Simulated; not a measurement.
**Al2Cu: equation of state with r2SCAN**

Al2Cu:

```xyz
3
Lattice="4.1052 0.0000 0.0000 0.0000 4.1052 0.0000 0.0000 0.0000 2.8913" Properties=species:S:1:pos:R:3 pbc="T T T"
Cu    0.0000    0.0000    0.0000
Al    0.0000    2.0526    1.4457
Al    2.0526    0.0000    1.4457
```

The cell comes from a database or a generator and needn't be the stable form of this composition.

```yaml
Program: an electronic-structure code
Task: equation of state
Functional: r2SCAN
Potentials_or_basis: all-electron LAPW, scalar-relativistic
Basis_error_allowed: 0.002 eV/atom
k_mesh: 7 × 7 × 9
Occupations: fermi-dirac, width 0.05 eV
Spin: no spin polarisation
```

```
Equilibrium volume                        : 15.89 Å³/atom
Bulk modulus at fixed shape and positions : 102 GPa
Pressure derivative of the bulk modulus   : 4.7
```

Energy against volume, from the lowest point:
| volume (Å³/atom) | energy (meV/atom) |
| --- | --- |
| 15.267 | 8.39 |
| 15.592 | 1.85 |
| 15.917 | 0.00 |
| 16.242 | 2.33 |
| 16.567 | 8.38 |
| 16.892 | 17.73 |
| 17.216 | 30.01 |

All runs of the series together: 38 s on 2 threads of Intel(R) Xeon(R) 6975P-C (Granite Rapids), with other jobs on the host.

Caveat: the cell was scaled at fixed shape and fractional positions, which overstates the stiffness of a crystal with free parameters, most of all of layers and chains.
